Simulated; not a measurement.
## Calculated ¹²⁷I nuclear quadrupole resonance for IF7

Cell: a computed structure from the Materials Project (it need not be an observed phase), taken as it stands.

Space group Aea2 (No. 41); a = 9.7880, b = 8.8369, c = 6.8279 Å.

| site | Wyckoff | site symmetry | x | y | z |
| --- | --- | --- | --- | --- | --- |
| I | 4a | ..2 | 0.0000 | 0.0000 | 0.3660 |
| F3 | 8b | 1 | 0.1606 | 0.8980 | 0.2819 |
| F4 | 8b | 1 | 0.5837 | 0.0866 | 0.0912 |
| F6 | 8b | 1 | 0.6046 | 0.3259 | 0.3644 |
| F11 | 4a | ..2 | 0.0000 | 0.0000 | 0.0872 |

One atom of each set is listed; the run and its k-mesh use a cell of 16 atoms with edges of 9.79, 5.58, 5.58 Å.

All values are calculated (DFT, r2SCAN, plane waves and PAW, scalar-relativistic, 500 eV cutoff, Γ-centred 2×4×4 k-points, Fermi–Dirac smearing 0.02 eV), not measured.

¹²⁷I: I = 5/2, Q = -688.2 mb (year-2017 value). Static lattice, zero field.

Problem. Predict the zero-field ¹²⁷I lines of each site.

Solution. For I = 5/2 and η = 0 the lines are 3|C_Q|/20 and twice that; η pulls their ratio below 2.

```json
{"site": "I", "atoms": "2", "V_zz (10²¹ V/m²)": "7.16", "C_Q (MHz)": "-119", "η": "0.02", "line frequencies (MHz)": "17.9, 35.7"}
```

The largest force is 0.8 eV/Å, so the atoms aren't at the calculated equilibrium and relaxing them would move these values. Without spin–orbit coupling the gradients at and beside I can be off by some per cent, at some sites by more. With these PAW files V_zz is typically within 2 to 3 % of all-electron values, but misses above 10 % occur on I.

Timing: the run behind this (16 atoms in its input) took 96 s on one thread of Arm Neoverse V1. Command: `dft run input.yaml --threads 1 --pin off --max-ram 2560MiB --backend cpu --events-out ev --progress --plain --runs-dir out`. The host was shared with other jobs. The program was a development build.
